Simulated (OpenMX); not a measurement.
# Hf (P6_3/mmc) in OpenMX: a series of runs

The runs below take Hf through band structure, single point, equation of state, with LDA.

Program: OpenMX 3.8.5. These are calculated values, not measurements. Logs are shortened: lines on timing, memory, paths and dates and some standing lists are left out, and cuts for length are marked.

**1. Starting point**

The structure is hexagonal, space group P6_3/mmc (No. 194). Conventional cell: a = 3.197 Å, b = 3.197 Å, c = 5.058 Å, α = 90.00°, β = 90.00°, γ = 120.00°. Around Hf (site symmetry -6m2) lie 12 Hf at 3.13 to 3.20 Å.

**2. Band structure, LDA**

Input file Hf.dat:

```
System.CurrrentDirectory             ./
System.Name                          Hf
DATA.PATH                            ./DFT_DATA13
level.of.stdout                      1
level.of.fileout                     0
Species.Number                       1
<Definition.of.Atomic.Species
  Hf  Hf7.0-s3p2d2f1         Hf_CA13
Definition.of.Atomic.Species>

Atoms.Number                         2
Atoms.SpeciesAndCoordinates.Unit     FRAC
<Atoms.SpeciesAndCoordinates
    1  Hf    0.6666666667    0.3333333333    0.7500000000   6.000  6.000
    2  Hf    0.3333333333    0.6666666667    0.2500000000   6.000  6.000
Atoms.SpeciesAndCoordinates>

Atoms.UnitVectors.Unit               Ang
<Atoms.UnitVectors
     3.1967000000    0.0000000000    0.0000000000
    -1.5983500000    2.7684234083    0.0000000000
     0.0000000000    0.0000000000    5.0578000000
Atoms.UnitVectors>

scf.XcType                           LDA
scf.SpinPolarization                 off
scf.ElectronicTemperature            580.226
scf.energycutoff                     400.0
scf.maxIter                          100
scf.EigenvalueSolver                 band
scf.Kgrid                            11 11 5
scf.Mixing.Type                      rmm-diisk
scf.Init.Mixing.Weight               0.05
scf.Min.Mixing.Weight                0.001
scf.Max.Mixing.Weight                0.3
scf.Mixing.History                   25
scf.Mixing.StartPulay                8
scf.criterion                        1.0e-8
scf.stress.tensor                    on
MD.Type                              nomd
Band.dispersion                      on
Band.Nkpath                          9
<Band.kpath
   17   0.000000  0.000000  0.000000    0.500000  0.000000  0.000000  G M
   10   0.500000  0.000000  0.000000    0.333333  0.333333  0.000000  M K
   19   0.333333  0.333333  0.000000    0.000000  0.000000  0.000000  K G
    9   0.000000  0.000000  0.000000    0.000000  0.000000  0.500000  G A
   17   0.000000  0.000000  0.500000    0.500000  0.000000  0.500000  A L
   10   0.500000  0.000000  0.500000    0.333333  0.333333  0.500000  L H
   19   0.333333  0.333333  0.500000    0.000000  0.000000  0.500000  H A
    9   0.500000  0.000000  0.500000    0.500000  0.000000  0.000000  L M
    9   0.333333  0.333333  0.000000    0.333333  0.333333  0.500000  K H
Band.kpath>
```

Potentials or basis: OpenMX 2013 LDA set, Hf7.0-s3p2d2f1, grid cutoff 400 Ry.

Started as:

```console
$ openmx Hf.dat -nt 1 > Hf.std
```

Hf.out:

```text
Required cutoff energy (Ryd) for 3D-grids = 400.0000
      Used cutoff energy (Ryd) for 3D-grids = 369.2640, 369.2640, 388.9388
  Num. of grids of a-, b-, and c-axes = 32, 32, 60

  Num.Grid1.    32
  Num.Grid2.    32
  Num.Grid3.    60

  Cell_Volume =    302.059537580247 (Bohr^3)
  GridVol     =      0.004916333619 (Bohr^3)
  Cell vectors (bohr) of the grid cell (gtv)
    gtv_a =  0.188777720865,  0.000000000000,  0.000000000000
    gtv_b = -0.094388860433,  0.163486301939,  0.000000000000
    gtv_c =  0.000000000000,  0.000000000000,  0.159297601751
    |gtv_a| =  0.188777720865
    |gtv_b| =  0.188777720866
    |gtv_c| =  0.159297601751

***********************************************************

***********************************************************
                  SCF history at MD= 1
***********************************************************

   SCF=   1  NormRD=  1.000000000000  Uele= -27.344170328956
   SCF=   2  NormRD=  0.555510394949  Uele= -27.378338466695
   SCF=   3  NormRD=  0.512531836222  Uele= -27.416821440162
   SCF=   4  NormRD=  0.348638486651  Uele= -27.562598133705
   SCF=   5  NormRD=  0.238530629811  Uele= -27.656072277317
   SCF=   6  NormRD=  0.164182995845  Uele= -27.715973458864
   SCF=   7  NormRD=  0.113677489663  Uele= -27.754363054908
   SCF=   8  NormRD=  0.079144623847  Uele= -27.778979624173
   SCF=   9  NormRD=  0.004217367675  Uele= -27.824923834728
   SCF=  10  NormRD=  0.000187590989  Uele= -27.823509276542
   SCF=  11  NormRD=  0.000020352524  Uele= -27.823527507836
   SCF=  12  NormRD=  0.000003820886  Uele= -27.823522742151
   SCF=  13  NormRD=  0.000000104265  Uele= -27.823523040039
   SCF=  14  NormRD=  0.000000006431  Uele= -27.823523098199
   SCF=  15  NormRD=  0.000000014126  Uele= -27.823523099267

***********************************************************
        Total energy (Hartree) at MD = 1
***********************************************************

  Uele.        -27.823523099267

  Ukin.         29.789433134796
  UH0.       -1098.013628471259
  UH1.           0.009213928454
  Una.         -35.791652137578
  Unl.          -3.527880099740
  Uxc0.        -11.547920157164
  Uxc1.        -11.547920157164
  Ucore.      1023.032604039527
  Uhub.          0.000000000000
  Ucs.           0.000000000000
  Uzs.           0.000000000000
  Uzo.           0.000000000000
  Uef.           0.000000000000
  UvdW           0.000000000000
  Utot.       -107.597749920128

  Note:
[... 19 lines left out ...]
  (see also PRB 72, 045121(2005) for the energy contributions)

  Chemical potential (Hartree)      -0.194720399234

***********************************************************
           Eigenvalues (Hartree) of SCF KS-eq.
***********************************************************

   Chemical Potential (Hatree) =  -0.19472039923386
   Number of States            =  23.99999999999993
   Eigenvalues
              Up-spin           Down-spin

   kloop=0
   k1=  -0.45454 k2=  -0.45455 k3=  -0.40000

    1   -2.47281256797377  -2.47281256797377
    2   -2.47258361978538  -2.47258361978538
    3   -1.32716842647555  -1.32716842647555
    4   -1.32522366922693  -1.32522366922693
    5   -1.30973812083534  -1.30973812083534
    6   -1.30684863008839  -1.30684863008839
[... 12 lines left out ...]
   19    0.04315747898712   0.04315747898712
   20    0.05944390540666   0.05944390540666
   [... 32 higher levels ...]

   kloop=1
   k1=  -0.45454 k2=  -0.45455 k3=  -0.20000

    1   -2.47298774277157  -2.47298774277157
    2   -2.47238872268499  -2.47238872268499
    3   -1.32601182900070  -1.32601182900070
    4   -1.32108002240328  -1.32108002240328
    5   -1.31359904273294  -1.31359904273294
    6   -1.30908102942234  -1.30908102942234
[... 12 lines left out ...]
   19    0.05019510986000   0.05019510986000
   20    0.07009956323616   0.07009956323616
   [... 32 higher levels ...]

   [... 300 further k-points ...]

   kloop=302
   k1=   0.00000 k2=  -0.00000 k3=   0.00000

    1   -2.47544652976626  -2.47544652976626
[... 39 lines left out ...]
  dxz         0    0.225129038  0.225129038   0.450258076   0.000000000
  dyz         0    0.225130282  0.225130282   0.450260564   0.000000000
   sum over m      1.256934909  1.256934909   2.513869818   0.000000000
  d3z^2-r^2   1   -0.008312053 -0.008312053  -0.016624107   0.000000000
  dx^2-y^2    1   -0.009160140 -0.009160140  -0.018320281   0.000000000
  dxy         1   -0.009160079 -0.009160079  -0.018320159   0.000000000
  dxz         1   -0.009647396 -0.009647396  -0.019294791   0.000000000
  dyz         1   -0.009647482 -0.009647482  -0.019294964   0.000000000
   sum over m     -0.045927150 -0.045927150  -0.091854301   0.000000000
   sum over m+mul  1.211007758  1.211007758   2.422015517   0.000000000
  f5z^2-3r^2  0    0.020940939  0.020940939   0.041881878   0.000000000
  f5xz^2-xr^2 0    0.006190555  0.006190555   0.012381109   0.000000000
  f5yz^2-yr^2 0    0.006190591  0.006190591   0.012381182   0.000000000
  fzx^2-zy^2  0    0.010477501  0.010477501   0.020955002   0.000000000
  fxyz        0    0.010477479  0.010477479   0.020954957   0.000000000
  fx^3-3*xy^2 0    0.004643922  0.004643922   0.009287844   0.000000000
  f3yx^2-y^3  0    0.019669772  0.019669772   0.039339543   0.000000000
   sum over m      0.078590758  0.078590758   0.157181515   0.000000000
   sum over m+mul  0.078590758  0.078590758   0.157181515   0.000000000

    2   Hf          Up spin      Down spin     Sum           Diff
            multiple
  s           0    0.998946216  0.998946216   1.997892432   0.000000000
   sum over m      0.998946216  0.998946216   1.997892432   0.000000000
  s           1    0.392932762  0.392932762   0.785865524   0.000000000
   sum over m      0.392932762  0.392932762   0.785865524   0.000000000
  s           2    0.008470313  0.008470313   0.016940625   0.000000000
   sum over m      0.008470313  0.008470313   0.016940625   0.000000000
   sum over m+mul  1.400349291  1.400349291   2.800698581   0.000000000
  px          0    0.995324323  0.995324323   1.990648647   0.000000000
  py          0    0.995324357  0.995324357   1.990648714   0.000000000
  pz          0    0.994911163  0.994911163   1.989822327   0.000000000
   sum over m      2.985559844  2.985559844   5.971119688   0.000000000
  px          1    0.112379816  0.112379816   0.224759631   0.000000000
  py          1    0.112380379  0.112380379   0.224760757   0.000000000
  pz          1    0.099732155  0.099732155   0.199464310   0.000000000
   sum over m      0.324492349  0.324492349   0.648984699   0.000000000
   sum over m+mul  3.310052193  3.310052193   6.620104386   0.000000000
  d3z^2-r^2   0    0.275362097  0.275362097   0.550724195   0.000000000
  dx^2-y^2    0    0.265657506  0.265657506   0.531315013   0.000000000
  dxy         0    0.265655986  0.265655986   0.531311972   0.000000000
  dxz         0    0.225129038  0.225129038   0.450258076   0.000000000
  dyz         0    0.225130282  0.225130282   0.450260564   0.000000000
   sum over m      1.256934909  1.256934909   2.513869819   0.000000000
  d3z^2-r^2   1   -0.008312053 -0.008312053  -0.016624107   0.000000000
  dx^2-y^2    1   -0.009160140 -0.009160140  -0.018320281   0.000000000
  dxy         1   -0.009160079 -0.009160079  -0.018320159   0.000000000
  dxz         1   -0.009647396 -0.009647396  -0.019294791   0.000000000
  dyz         1   -0.009647482 -0.009647482  -0.019294964   0.000000000
   sum over m     -0.045927150 -0.045927150  -0.091854301   0.000000000
   sum over m+mul  1.211007759  1.211007759   2.422015518   0.000000000
  f5z^2-3r^2  0    0.020940939  0.020940939   0.041881878   0.000000000
  f5xz^2-xr^2 0    0.006190555  0.006190555   0.012381109   0.000000000
  f5yz^2-yr^2 0    0.006190591  0.006190591   0.012381182   0.000000000
  fzx^2-zy^2  0    0.010477501  0.010477501   0.020955002   0.000000000
  fxyz        0    0.010477479  0.010477479   0.020954957   0.000000000
  fx^3-3*xy^2 0    0.004643922  0.004643922   0.009287844   0.000000000
  f3yx^2-y^3  0    0.019669772  0.019669772   0.039339543   0.000000000
   sum over m      0.078590758  0.078590758   0.157181515   0.000000000
   sum over m+mul  0.078590758  0.078590758   0.157181515   0.000000000

***********************************************************
       xyz-coordinates (Ang) and forces (Hartree/Bohr)
***********************************************************

<coordinates.forces
  2
    1    Hf     1.59835   0.92281   3.79335   0.000000004155  0.000214022626  0.000000000260
    2    Hf    -0.00000   1.84562   1.26445  -0.000000004155 -0.000214022626 -0.000000000260
coordinates.forces>

***********************************************************
       Fractional coordinates of the final structure
***********************************************************

     1     Hf     0.66666666670000   0.33333333330000   0.75000000000000
     2     Hf     0.33333333330000   0.66666666670000   0.25000000000000
```

Wall time 1.8 min (1 thread of Arm Neoverse V1, shared host); peak memory 0.69 GiB.

Results:

```
Free energy             : -2927.8977 eV
Pressure                : -8.2 GPa
Largest force           : 0.011 eV/Å
Band gap along the path : none (metal or under the smearing width)
```

Forces on the atoms (eV/Å):
```
Hf   0.000  0.011  0.000
Hf   0.000 -0.011  0.000
```

Levels at the corners of the path, in eV from the Fermi level:
```tsv
point	band 9	band 10	band 11	band 12	band 13	band 14	band 15	band 16
Γ	-7.32	-3.71	0.83	1.11	1.11	1.38	1.92	1.92
M	-3.34	-2.75	-2.22	-0.68	0.71	0.86	1.66	5.78
K	-2.15	-1.75	-1.75	-1.35	0.34	0.34	2.01	5.10
Γ	-7.32	-3.71	0.83	1.11	1.11	1.38	1.92	1.92
A	-5.33	-5.33	0.12	0.12	1.00	1.00	1.00	1.00
L	-3.40	-3.40	-1.01	-1.01	1.30	1.30	2.56	2.56
H	-1.81	-1.81	-1.41	-1.41	-0.13	-0.13	2.41	2.41
A|L	-5.33	-5.33	0.12	0.12	1.00	1.00	1.00	1.00
M|K	-3.34	-2.75	-2.22	-0.68	0.71	0.86	1.66	5.78
H	-1.81	-1.81	-1.41	-1.41	-0.13	-0.13	2.41	2.41
```

Caveat: spin-orbit coupling is left out, which moves the levels of the heavy elements; the basis of atomic orbitals isn't converged, which shifts pressures, moduli and gaps.

**3. Single point, LDA, 22.38 Å³/atom**

Hf.dat: that of step 2 with these lines changed.

```diff
@@ -38,16 +38,2 @@
 scf.criterion                        1.0e-8
-scf.stress.tensor                    on
 MD.Type                              nomd
-Band.dispersion                      on
-Band.Nkpath                          9
-<Band.kpath
-   17   0.000000  0.000000  0.000000    0.500000  0.000000  0.000000  G M
-   10   0.500000  0.000000  0.000000    0.333333  0.333333  0.000000  M K
-   19   0.333333  0.333333  0.000000    0.000000  0.000000  0.000000  K G
-    9   0.000000  0.000000  0.000000    0.000000  0.000000  0.500000  G A
-   17   0.000000  0.000000  0.500000    0.500000  0.000000  0.500000  A L
-   10   0.500000  0.000000  0.500000    0.333333  0.333333  0.500000  L H
-   19   0.333333  0.333333  0.500000    0.000000  0.000000  0.500000  H A
-    9   0.500000  0.000000  0.500000    0.500000  0.000000  0.000000  L M
-    9   0.333333  0.333333  0.000000    0.333333  0.333333  0.500000  K H
-Band.kpath>
```

Potentials or basis: OpenMX 2013 LDA set, Hf7.0-s3p2d2f1, fixed grid of 32 × 32 × 60 points.

Started as:

```console
$ openmx Hf.dat -nt 1 > Hf.std
```

Wall time 98 s (1 thread of Arm Neoverse V1, shared host); peak memory 0.69 GiB.

Results (log left out):

* Free energy: -2927.8977 eV
* Largest force: 0.011 eV/Å
* Band gap on the k mesh: none (metal or under the smearing width)

Caveat: the basis of atomic orbitals isn't converged, which shifts pressures, moduli and gaps.

**4. Single point, LDA, 21.93 Å³/atom (volume scaled by 0.98)**

Hf.dat: that of step 3 with these lines changed.

```diff
@@ -19,5 +19,5 @@
 <Atoms.UnitVectors
-     3.1967000000    0.0000000000    0.0000000000
-    -1.5983500000    2.7684234083    0.0000000000
-     0.0000000000    0.0000000000    5.0578000000
+     3.1752449911    0.0000000000    0.0000000000
+    -1.5876224956    2.7498428256    0.0000000000
+     0.0000000000    0.0000000000    5.0238540107
 Atoms.UnitVectors>
@@ -27,3 +27,2 @@
 scf.ElectronicTemperature            580.226
-scf.energycutoff                     400.0
 scf.maxIter                          100
@@ -39 +38,3 @@
 MD.Type                              nomd
+scf.Ngrid                            32 32 60
+scf.energycutoff                     400.0
```

Started as:

```console
$ openmx Hf.dat -nt 1 > Hf.std
```

Wall time 1.7 min (1 thread of Arm Neoverse V1, shared host); peak memory 0.7 GiB.

Results (log left out):

| Quantity | Value |
| --- | --- |
| Free energy | -2927.9381 eV |
| Largest force | 0.013 eV/Å |
| Band gap on the k mesh | none (metal or under the smearing width) |

Caveat: the basis of atomic orbitals isn't converged, which shifts pressures, moduli and gaps.

**5. Single point, LDA, 22.83 Å³/atom (volume scaled by 1.02)**

Hf.dat: that of step 4 with these lines changed.

```diff
@@ -19,5 +19,5 @@
 <Atoms.UnitVectors
-     3.1752449911    0.0000000000    0.0000000000
-    -1.5876224956    2.7498428256    0.0000000000
-     0.0000000000    0.0000000000    5.0238540107
+     3.2178708157    0.0000000000    0.0000000000
+    -1.6089354078    2.7867578725    0.0000000000
+     0.0000000000    0.0000000000    5.0912963404
 Atoms.UnitVectors>
```

Started as:

```console
$ openmx Hf.dat -nt 1 > Hf.std
```

It took 98 s on 1 thread of Arm Neoverse V1, shared host; peak memory 0.68 GiB.

Results (log left out):

| Property | Result |
| --- | --- |
| Free energy | -2927.8466 eV |
| Largest force | 0.010 eV/Å |
| Band gap on the k mesh | none (metal or under the smearing width) |

Caveat: the basis of atomic orbitals isn't converged, which shifts pressures, moduli and gaps.

**6. Single point, LDA, 21.49 Å³/atom (volume scaled by 0.96)**

Hf.dat: that of step 5 with these lines changed.

```diff
@@ -19,5 +19,5 @@
 <Atoms.UnitVectors
-     3.2178708157    0.0000000000    0.0000000000
-    -1.6089354078    2.7867578725    0.0000000000
-     0.0000000000    0.0000000000    5.0912963404
+     3.1534960552    0.0000000000    0.0000000000
+    -1.5767480276    2.7310076946    0.0000000000
+     0.0000000000    0.0000000000    4.9894429718
 Atoms.UnitVectors>
```

Potentials or basis: OpenMX 2013 LDA set, Hf7.0-s3p2d2f1, fixed grid of 32 × 32 × 60 points.

Started as:

```console
$ openmx Hf.dat -nt 1 > Hf.std
```

It took 1.8 min on 1 thread of Arm Neoverse V1, shared host; peak memory 0.73 GiB.

The run converged. Its results:

| Item | Value |
| --- | --- |
| Free energy | -2927.9670 eV |
| Largest force | 0.014 eV/Å |
| Band gap on the k mesh | none (metal or under the smearing width) |

Caveat: the basis of atomic orbitals isn't converged, which shifts pressures, moduli and gaps.

**7. Single point, LDA, 23.28 Å³/atom (volume scaled by 1.04)**

Hf.dat: that of step 6 with these lines changed.

```diff
@@ -19,5 +19,5 @@
 <Atoms.UnitVectors
-     3.1534960552    0.0000000000    0.0000000000
-    -1.5767480276    2.7310076946    0.0000000000
-     0.0000000000    0.0000000000    4.9894429718
+     3.2387666662    0.0000000000    0.0000000000
+    -1.6193833331    2.8048542099    0.0000000000
+     0.0000000000    0.0000000000    5.1243576326
 Atoms.UnitVectors>
```

Started as:

```console
$ openmx Hf.dat -nt 1 > Hf.std
```

Run time: 96 s. Hardware: 1 thread of Arm Neoverse V1, shared host; peak memory 0.67 GiB.

It converged, with:

```yaml
Free_energy: -2927.7859 eV
Largest_force: 0.008 eV/Å
Band_gap_on_the_k_mesh: none (metal or under the smearing width)
```

Caveat: the basis of atomic orbitals isn't converged, which shifts pressures, moduli and gaps.

**8. Single point, LDA, 21.04 Å³/atom (volume scaled by 0.94)**

Hf.dat: that of step 7 with these lines changed.

```diff
@@ -19,5 +19,5 @@
 <Atoms.UnitVectors
-     3.2387666662    0.0000000000    0.0000000000
-    -1.6193833331    2.8048542099    0.0000000000
-     0.0000000000    0.0000000000    5.1243576326
+     3.1314429137    0.0000000000    0.0000000000
+    -1.5657214569    2.7119091138    0.0000000000
+     0.0000000000    0.0000000000    4.9545506207
 Atoms.UnitVectors>
```

Started as:

```console
$ openmx Hf.dat -nt 1 > Hf.std
```

Run time: 1.9 min. Hardware: 1 thread of Arm Neoverse V1, shared host; peak memory 0.74 GiB.

It converged, with:

- Free energy: -2927.9832 eV
- Largest force: 0.016 eV/Å
- Band gap on the k mesh: none (metal or under the smearing width)

Caveat: the basis of atomic orbitals isn't converged, which shifts pressures, moduli and gaps.

**9. Single point, LDA, 23.72 Å³/atom (volume scaled by 1.06)**

Hf.dat: that of step 8 with these lines changed.

```diff
@@ -19,5 +19,5 @@
 <Atoms.UnitVectors
-     3.1314429137    0.0000000000    0.0000000000
-    -1.5657214569    2.7119091138    0.0000000000
-     0.0000000000    0.0000000000    4.9545506207
+     3.2593963094    0.0000000000    0.0000000000
+    -1.6296981547    2.8227200050    0.0000000000
+     0.0000000000    0.0000000000    5.1569977332
 Atoms.UnitVectors>
```

Potentials or basis: OpenMX 2013 LDA set, Hf7.0-s3p2d2f1, fixed grid of 32 × 32 × 60 points.

Started as:

```console
$ openmx Hf.dat -nt 1 > Hf.std
```

Run time: 95 s. Hardware: 1 thread of Arm Neoverse V1, shared host; peak memory 0.67 GiB.

Results (log left out):

| Property | Result |
| --- | --- |
| Free energy | -2927.7162 eV |
| Largest force | 0.007 eV/Å |
| Band gap on the k mesh | none (metal or under the smearing width) |

Caveat: the basis of atomic orbitals isn't converged, which shifts pressures, moduli and gaps.

**10. Equation of state, LDA**

This step only gathers the single runs of the series.

It converged, with:

```
Equilibrium volume                        : 20.74 Å³/atom (rough: see the caveat)
Bulk modulus at fixed shape and positions : 122 GPa (rough)
```

Energy against volume, from the lowest point:
```csv
volume (Å³/atom),energy (meV/atom)
21.037,0.00
21.485,8.11
21.933,22.55
22.380,42.74
22.828,68.33
23.276,98.66
23.723,133.49
```

Caveat: the minimum lies near or beyond the end of the volumes run; volumes in these bases differ from converged ones by about 1 %, for some elements by several; the cell was scaled at fixed shape and fractional positions, which overstates the stiffness of a crystal with free parameters, most of all of layers and chains; the basis of atomic orbitals isn't converged, which shifts pressures, moduli and gaps. The run has no spin-orbit coupling, so splittings on Hf are missing.
